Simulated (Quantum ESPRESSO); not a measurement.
# CrN (F-43m) in Quantum ESPRESSO: notebook

The runs below take CrN through single point, equation of state, with PBEsol.

All numbers are computed with Quantum ESPRESSO 7.5; they aren't measurements. Logs are shortened: lines on timing, memory, paths and dates and some standing lists are left out, and cuts for length are marked.

## Step 1: The crystal as given

Symmetry: F-43m, No. 216, cubic system. The conventional cell has a = 4.400 Å, b = 4.400 Å, c = 4.400 Å, α = 90.00°, β = 90.00°, γ = 90.00°. Cr (site symmetry -43m) is surrounded by 4 N at 1.91 Å. N (site symmetry -43m) is surrounded by 4 Cr at 1.91 Å.

The cell comes from a database or a generator and needn't be the stable form of this composition.

## Step 2: Single point, PBEsol, collinear spin, ferromagnetic start, 10.01 Å³/atom

pw.in

```
&CONTROL
  calculation = 'scf'
  prefix = 'pwscf'
  outdir = './tmp'
  pseudo_dir = './pseudo'
  tstress = .true.
  disk_io = 'nowf'
/
&SYSTEM
  ibrav = 0
  nat = 2
  ntyp = 2
  ecutwfc = 45
  ecutrho = 360
  nbnd = 19
  occupations = 'smearing'
  smearing = 'fd'
  degauss = 0.00367493
  nspin = 2
  starting_magnetization(1) = 0.2143
  starting_magnetization(2) = 0
/
&ELECTRONS
  conv_thr = 4d-10
  electron_maxstep = 120
  mixing_beta = 0.3
/
ATOMIC_SPECIES
Cr    51.9961 cr_pbesol_v1.5.uspp.F.UPF
N     14.0070 n_pbesol_v1.2.uspp.F.UPF
CELL_PARAMETERS angstrom
   0.0000000000    2.1549505535    2.1549505535
   2.1549505535    0.0000000000    2.1549505535
   2.1549505535    2.1549505535    0.0000000000
ATOMIC_POSITIONS crystal
Cr     0.7500000000    0.7500000000    0.7500000000
N      0.0000000000    0.0000000000    0.0000000000
K_POINTS automatic
10 10 10 0 0 0
```

Potentials or basis: GBRV 1.5 PBEsol.

The run is started by

```sh
$ OMP_NUM_THREADS=1 mpirun -n 2 pw.x -nk 2 -in pw.in > pw.out
```

pw.out:

```text
This program is part of the open-source Quantum ESPRESSO suite
     for quantum simulation of materials; please cite
[... 13 lines left out ...]
     --------------------
     sticks:   dense  smooth     PW     G-vecs:    dense   smooth      PW
     Sum         823     421    139                15593     5577    1037

     Using Slab Decomposition

     bravais-lattice index     =            0
     lattice parameter (alat)  =       5.7591  a.u.
     unit-cell volume          =     135.0637 (a.u.)^3
     number of atoms/cell      =            2
     number of atomic types    =            2
     number of electrons       =        19.00
     number of Kohn-Sham states=           19
     kinetic-energy cutoff     =      45.0000  Ry
     charge density cutoff     =     360.0000  Ry
     scf convergence threshold =      4.0E-10
     mixing beta               =       0.3000
     number of iterations used =            8  plain     mixing
     Exchange-correlation= SLA  PW   PSX  PSC
                           (   1   4  10   8   0   0   0)

     celldm(1)=   5.759054  celldm(2)=   0.000000  celldm(3)=   0.000000
     celldm(4)=   0.000000  celldm(5)=   0.000000  celldm(6)=   0.000000

     crystal axes: (cart. coord. in units of alat)
               a(1) = (   0.000000   0.707107   0.707107 )
               a(2) = (   0.707107   0.000000   0.707107 )
               a(3) = (   0.707107   0.707107   0.000000 )

     reciprocal axes: (cart. coord. in units 2 pi/alat)
               b(1) = ( -0.707107  0.707107  0.707107 )
               b(2) = (  0.707107 -0.707107  0.707107 )
               b(3) = (  0.707107  0.707107 -0.707107 )

     PseudoPot. # 1 for Cr read from file:
     cr_pbesol_v1.5.uspp.F.UPF
     Pseudo is Ultrasoft + core correction, Zval = 14.0
     Generated by new atomic code, or converted to UPF format
     Using radial grid of  857 points,  6 beta functions with:
                l(1) =   0
                l(2) =   0
                l(3) =   1
                l(4) =   1
                l(5) =   2
                l(6) =   2
     Q(r) pseudized with  8 coefficients,  rinner =    0.950   0.950   0.950
                                                       0.950   0.950

     PseudoPot. # 2 for N  read from file:
     n_pbesol_v1.2.uspp.F.UPF
     Pseudo is Ultrasoft + core correction, Zval =  5.0
     Generated by new atomic code, or converted to UPF format
     Using radial grid of  729 points,  4 beta functions with:
                l(1) =   0
                l(2) =   0
                l(3) =   1
                l(4) =   1
     Q(r) pseudized with  8 coefficients,  rinner =    0.900   0.900   0.900

     atomic species   valence    mass     pseudopotential
     Cr               14.00    51.99610     Cr( 1.00)
     N                 5.00    14.00700     N ( 1.00)

     Starting magnetic structure
     atomic species   magnetization
     Cr              0.214
     N               0.000

     24 Sym. Ops. (no inversion) found

   Cartesian axes

     site n.     atom                  positions (alat units)
         1        Cr     tau(   1) = (   1.0606602   1.0606602   1.0606602  )
         2        N      tau(   2) = (   0.0000000   0.0000000   0.0000000  )

     number of k points=    47  Fermi-Dirac smearing, width (Ry)=  0.0037
                       cart. coord. in units 2pi/alat
        k(    1) = (   0.0000000   0.0000000   0.0000000), wk =   0.0010000
        k(    2) = (   0.0707107   0.0707107  -0.0707107), wk =   0.0080000
        k(    3) = (   0.1414214   0.1414214  -0.1414214), wk =   0.0080000
        k(    4) = (   0.2121320   0.2121320  -0.2121320), wk =   0.0080000
        k(    5) = (   0.2828427   0.2828427  -0.2828427), wk =   0.0080000
        k(    6) = (  -0.3535534  -0.3535534   0.3535534), wk =   0.0040000
[... 39 lines left out ...]
        k(   46) = (  -0.0707107  -0.3535534   0.6363961), wk =   0.0240000
        k(   47) = (  -0.7071068   0.2828427   0.0000000), wk =   0.0120000

     Dense  grid:    15593 G-vectors     FFT dimensions: (  36,  36,  36)

     Smooth grid:     5577 G-vectors     FFT dimensions: (  25,  25,  25)

     Check: negative core charge=   -0.000009
     Generating pointlists ...
     new r_m :   0.2526 (alat units)  1.4548 (a.u.) for type    1
     new r_m :   0.2526 (alat units)  1.4548 (a.u.) for type    2

     Initial potential from superposition of free atoms

     starting charge      18.0000, renormalised to      19.0000

     negative rho (up, down):  5.245E-04 3.375E-04
     Starting wfcs are   14 randomized atomic wfcs +    5 random wfcs

     Self-consistent Calculation

     iteration #  1     ecut=    45.00 Ry     beta= 0.30
     Davidson diagonalization with overlap
     ethr =  1.00E-02,  avg # of iterations =  5.6

     negative rho (up, down):  5.283E-04 5.390E-04
[... 151 lines left out ...]
     iteration # 14     ecut=    45.00 Ry     beta= 0.30
     Davidson diagonalization with overlap
     ethr =  5.06E-12,  avg # of iterations =  2.0

     negative rho (up, down):  3.138E-05 1.259E-03

     Magnetic moment per site  (integrated on atomic sphere of radius R)
     atom   1 (R=0.253)  charge= 10.6404  magn=  1.3887
     atom   2 (R=0.253)  charge=  4.0486  magn= -0.0838

     End of self-consistent calculation

 ------ SPIN UP ------------

          k = 0.0000 0.0000 0.0000 (   701 PWs)   bands (ev):

   -57.9902 -29.3956 -29.3956 -29.3956  -2.1618   8.7122   8.7122   8.7122
    13.4644  13.4644  17.5609  19.2136  19.2136  19.2136  30.2474  30.2474
    30.2474  35.0367  36.5510

          k = 0.0707 0.0707-0.0707 (   685 PWs)   bands (ev):
[... 175 lines left out ...]
   -57.9587 -29.5937 -29.4701 -29.4701  -0.2486   7.0940  10.5477  10.5477
    12.4575  14.1936  15.2484  15.5283  15.5283  22.8680  26.3707  30.1602
    32.1941  32.1941  38.6988

          k = 0.2828 0.1414 0.0000 (   685 PWs)   bands (ev):

   -57.9773 -29.4870 -29.4298 -29.4137  -1.3843   7.9281   9.1085   9.1645
    12.9770  13.6947  17.4185  17.7470  18.6510  20.3817  27.0758  29.1474
    31.8283  32.0043  37.1952

          k = 0.3536 0.2121-0.0707 (   688 PWs)   bands (ev):
[... 85 lines left out ...]
   -57.9586 -29.5584 -29.5056 -29.4712  -0.2575   7.8336   9.6814  10.5929
    12.2555  13.6594  14.5521  15.7253  16.7352  24.0178  26.5125  29.0619
    29.5853  35.5454  38.7809

 ------ SPIN DOWN ----------

          k = 0.0000 0.0000 0.0000 (   701 PWs)   bands (ev):

   -56.1329 -27.5723 -27.5723 -27.5723  -2.1363   9.1438   9.1438   9.1438
    15.4944  15.4944  17.7057  20.0058  20.0058  20.0058  30.8680  30.8680
    30.8680  35.0761  37.0250

          k = 0.0707 0.0707-0.0707 (   685 PWs)   bands (ev):
[... 175 lines left out ...]
   -56.0985 -27.7957 -27.6549 -27.6549  -0.2545   7.5321  10.7513  10.7513
    13.2821  16.3557  16.6956  16.6956  16.7765  23.6357  26.9068  30.7982
    32.5648  32.5648  38.9067

          k = 0.2828 0.1414 0.0000 (   685 PWs)   bands (ev):

   -56.1188 -27.6754 -27.6103 -27.5925  -1.3711   8.2891   9.5089   9.5762
    14.7299  15.7196  18.1657  18.7880  19.6678  20.6684  27.4893  29.6757
    32.4728  32.5785  37.7391

          k = 0.3536 0.2121-0.0707 (   688 PWs)   bands (ev):
[... 85 lines left out ...]
   -56.0985 -27.7565 -27.6945 -27.6563  -0.2626   8.2706   9.9179  10.7511
    13.1119  15.0935  16.4985  17.0145  18.2572  24.5997  26.9050  29.5056
    30.0738  36.1290  39.3631

     the Fermi energy is    14.7801 ev

!    total energy              =    -195.56482124 Ry
     estimated scf accuracy    <          2.9E-11 Ry
     smearing contrib. (-TS)   =      -0.00097130 Ry
     internal energy E=F+TS    =    -195.56384994 Ry

     The total energy is F=E-TS. E is the sum of the following terms:
     one-electron contribution =     -78.68442206 Ry
     hartree contribution      =      48.93862785 Ry
     xc contribution           =     -27.62405574 Ry
     ewald contribution        =    -138.19400000 Ry

     total magnetization       =     1.66 Bohr mag/cell
     absolute magnetization    =     1.85 Bohr mag/cell

     convergence has been achieved in  14 iterations

     Computing stress (Cartesian axis) and pressure

     negative rho (up, down):  3.138E-05 1.259E-03
          total   stress  (Ry/bohr**3)                   (kbar)     P=       32.20
   0.00021889   0.00000000  -0.00000000           32.20        0.00       -0.00
   0.00000000   0.00021889  -0.00000000            0.00       32.20       -0.00
  -0.00000000  -0.00000000   0.00021889           -0.00       -0.00       32.20

=------------------------------------------------------------------------------=
   JOB DONE.
=------------------------------------------------------------------------------=
```

It took 13 s on 2 MPI ranks of Intel Xeon Platinum 8259CL at 2.50GHz (Skylake/Cascade Lake), shared host; peak memory 0.18 GiB.

Results:

```yaml
Free_energy: -2660.7949 eV
Pressure: 3.2 GPa
Band_gap_on_the_k_mesh: none (metal or under the smearing width)
Net_moment: 1.66 μB per cell
Absolute_moment: 1.85 μB per cell
Site_moments: Cr +1.39; N -0.08 μB
Valence_electrons_inside_the_program's_atomic_spheres: Cr 10.64; N 4.05
```

Caveat: a cell with one magnetic atom can't hold antiferromagnetic order, which such compounds often take.

## Step 3: Single point, PBEsol, collinear spin, ferromagnetic start, 10.22 Å³/atom

Edit pw.in of step 2 so:

```diff
@@ -31,5 +31,5 @@
 CELL_PARAMETERS angstrom
-   0.0000000000    2.1549505535    2.1549505535
-   2.1549505535    0.0000000000    2.1549505535
-   2.1549505535    2.1549505535    0.0000000000
+   0.0000000000    2.1701267616    2.1701267616
+   2.1701267616    0.0000000000    2.1701267616
+   2.1701267616    2.1701267616    0.0000000000
 ATOMIC_POSITIONS crystal
```

Potentials or basis: GBRV 1.5 PBEsol.

The run is started by

```sh
$ OMP_NUM_THREADS=1 mpirun -n 2 pw.x -nk 2 -in pw.in > pw.out
```

Wall time 13 s (2 MPI ranks of Intel Xeon Platinum 8259CL at 2.50GHz (Skylake/Cascade Lake), shared host); peak memory 0.18 GiB.

Results (log left out):

```yaml
Free_energy: -2660.7981 eV
Pressure: -1.0 GPa
Band_gap_on_the_k_mesh: none (metal or under the smearing width)
Net_moment: 1.77 μB per cell
Absolute_moment: 1.97 μB per cell
Site_moments: Cr +1.48; N -0.09 μB
Valence_electrons_inside_the_program's_atomic_spheres: Cr 10.67; N 4.07
```

Caveat: a cell with one magnetic atom can't hold antiferromagnetic order, which such compounds often take.

## Step 4: Single point, PBEsol, collinear spin, ferromagnetic start, 10.43 Å³/atom

Edit pw.in of step 3 so:

```diff
@@ -31,5 +31,5 @@
 CELL_PARAMETERS angstrom
-   0.0000000000    2.1701267616    2.1701267616
-   2.1701267616    0.0000000000    2.1701267616
-   2.1701267616    2.1701267616    0.0000000000
+   0.0000000000    2.1850936260    2.1850936260
+   2.1850936260    0.0000000000    2.1850936260
+   2.1850936260    2.1850936260    0.0000000000
 ATOMIC_POSITIONS crystal
```

The run is started by

```sh
$ OMP_NUM_THREADS=1 mpirun -n 2 pw.x -nk 2 -in pw.in > pw.out
```

Run time: 13 s. Hardware: 2 MPI ranks of Intel Xeon Platinum 8259CL at 2.50GHz (Skylake/Cascade Lake), shared host; peak memory 0.18 GiB.

The run converged. Its results:

- Free energy: -2660.7904 eV
- Pressure: -5.1 GPa
- Band gap on the k mesh: none (metal or under the smearing width)
- Net moment: 1.85 μB per cell
- Absolute moment: 2.06 μB per cell
- Site moments: Cr +1.55; N -0.09 μB
- Valence electrons inside the program's atomic spheres: Cr 10.71; N 4.09

Caveat: a cell with one magnetic atom can't hold antiferromagnetic order, which such compounds often take.

## Step 5: Single point, PBEsol, collinear spin, ferromagnetic start, 10.65 Å³/atom

Edit pw.in of step 4 so:

```diff
@@ -31,5 +31,5 @@
 CELL_PARAMETERS angstrom
-   0.0000000000    2.1850936260    2.1850936260
-   2.1850936260    0.0000000000    2.1850936260
-   2.1850936260    2.1850936260    0.0000000000
+   0.0000000000    2.1998582200    2.1998582200
+   2.1998582200    0.0000000000    2.1998582200
+   2.1998582200    2.1998582200    0.0000000000
 ATOMIC_POSITIONS crystal
```

The run is started by

```sh
$ OMP_NUM_THREADS=1 mpirun -n 2 pw.x -nk 2 -in pw.in > pw.out
```

Run time: 13 s. Hardware: 2 MPI ranks of Intel Xeon Platinum 8259CL at 2.50GHz (Skylake/Cascade Lake), shared host; peak memory 0.18 GiB.

It converged, with:

```
Free energy                                           : -2660.7716 eV
Pressure                                              : -9.2 GPa
Band gap on the k mesh                                : none (metal or under the smearing width)
Net moment                                            : 1.90 μB per cell
Absolute moment                                       : 2.12 μB per cell
Site moments                                          : Cr +1.59; N -0.10 μB
Valence electrons inside the program's atomic spheres : Cr 10.74; N 4.11
```

Caveat: a cell with one magnetic atom can't hold antiferromagnetic order, which such compounds often take.

## Step 6: Single point, PBEsol, collinear spin, ferromagnetic start, 10.86 Å³/atom

Edit pw.in of step 5 so:

```diff
@@ -31,5 +31,5 @@
 CELL_PARAMETERS angstrom
-   0.0000000000    2.1998582200    2.1998582200
-   2.1998582200    0.0000000000    2.1998582200
-   2.1998582200    2.1998582200    0.0000000000
+   0.0000000000    2.2144272421    2.2144272421
+   2.2144272421    0.0000000000    2.2144272421
+   2.2144272421    2.2144272421    0.0000000000
 ATOMIC_POSITIONS crystal
```

Potentials or basis: GBRV 1.5 PBEsol.

The run is started by

```sh
$ OMP_NUM_THREADS=1 mpirun -n 2 pw.x -nk 2 -in pw.in > pw.out
```

Wall time 13 s (2 MPI ranks of Intel Xeon Platinum 8259CL at 2.50GHz (Skylake/Cascade Lake), shared host); peak memory 0.18 GiB.

The run converged. Its results:

- Free energy: -2660.7427 eV
- Pressure: -12.8 GPa
- Band gap on the k mesh: none (metal or under the smearing width)
- Net moment: 1.94 μB per cell
- Absolute moment: 2.17 μB per cell
- Site moments: Cr +1.64; N -0.10 μB
- Valence electrons inside the program's atomic spheres: Cr 10.77; N 4.12

Caveat: a cell with one magnetic atom can't hold antiferromagnetic order, which such compounds often take.

## Step 7: Single point, PBEsol, collinear spin, ferromagnetic start, 11.07 Å³/atom

Edit pw.in of step 6 so:

```diff
@@ -31,5 +31,5 @@
 CELL_PARAMETERS angstrom
-   0.0000000000    2.2144272421    2.2144272421
-   2.2144272421    0.0000000000    2.2144272421
-   2.2144272421    2.2144272421    0.0000000000
+   0.0000000000    2.2288070427    2.2288070427
+   2.2288070427    0.0000000000    2.2288070427
+   2.2288070427    2.2288070427    0.0000000000
 ATOMIC_POSITIONS crystal
```

The run is started by

```sh
$ OMP_NUM_THREADS=1 mpirun -n 2 pw.x -nk 2 -in pw.in > pw.out
```

It took 13 s on 2 MPI ranks of Intel Xeon Platinum 8259CL at 2.50GHz (Skylake/Cascade Lake), shared host; peak memory 0.18 GiB.

Results (log left out):

```
Free energy                                           : -2660.7048 eV
Pressure                                              : -15.9 GPa
Band gap on the k mesh                                : none (metal or under the smearing width)
Net moment                                            : 1.99 μB per cell
Absolute moment                                       : 2.23 μB per cell
Site moments                                          : Cr +1.69; N -0.11 μB
Valence electrons inside the program's atomic spheres : Cr 10.80; N 4.14
```

Caveat: a cell with one magnetic atom can't hold antiferromagnetic order, which such compounds often take.

## Step 8: Single point, PBEsol, collinear spin, ferromagnetic start, 11.28 Å³/atom

Edit pw.in of step 7 so:

```diff
@@ -31,5 +31,5 @@
 CELL_PARAMETERS angstrom
-   0.0000000000    2.2288070427    2.2288070427
-   2.2288070427    0.0000000000    2.2288070427
-   2.2288070427    2.2288070427    0.0000000000
+   0.0000000000    2.2430036486    2.2430036486
+   2.2430036486    0.0000000000    2.2430036486
+   2.2430036486    2.2430036486    0.0000000000
 ATOMIC_POSITIONS crystal
```

The run is started by

```sh
$ OMP_NUM_THREADS=1 mpirun -n 2 pw.x -nk 2 -in pw.in > pw.out
```

Run time: 14 s. Hardware: 2 MPI ranks of Intel Xeon Platinum 8259CL at 2.50GHz (Skylake/Cascade Lake), shared host; peak memory 0.18 GiB.

It converged, with:

```yaml
Free_energy: -2660.6590 eV
Pressure: -18.8 GPa
Band_gap_on_the_k_mesh: none (metal or under the smearing width)
Net_moment: 2.03 μB per cell
Absolute_moment: 2.29 μB per cell
Site_moments: Cr +1.73; N -0.12 μB
Valence_electrons_inside_the_program's_atomic_spheres: Cr 10.83; N 4.16
```

Caveat: a cell with one magnetic atom can't hold antiferromagnetic order, which such compounds often take.

## Step 9: Equation of state, PBEsol, collinear spin, ferromagnetic start

Potentials or basis: GBRV 1.5 PBEsol.

No new run: the results of the series are fitted here.

Results:

* Equilibrium volume: 10.18 Å³/atom
* Bulk modulus: 213 GPa
* Pressure derivative of the bulk modulus: 2.9 (rough: it moves with the points fitted)

Energy against volume, from the lowest point:
```csv
volume (Å³/atom),energy (meV/atom)
10.007,1.60
10.220,0.00
10.433,3.89
10.646,13.25
10.859,27.71
11.072,46.66
11.285,69.59
```

## Step 10: The reference run

An earlier run on the cell as given: functional PBEsol; potentials or basis GBRV 1.5 PBEsol; cutoff 612 eV; density cutoff 4898 eV; k mesh 10 × 10 × 10; occupations fermi-dirac, width 0.05 eV; collinear spin, ferromagnetic start; starting moments [3.0, 0.0] μB.

- Pressure: -9.2 GPa
- Band gap on the k mesh: none (metal or under the smearing width)
- Net moment: 1.90 μB per cell
- Absolute moment: 2.12 μB per cell
- Site moments: Cr +1.59; N -0.10 μB
- Valence electrons inside the program's atomic spheres: Cr 10.74; N 4.11
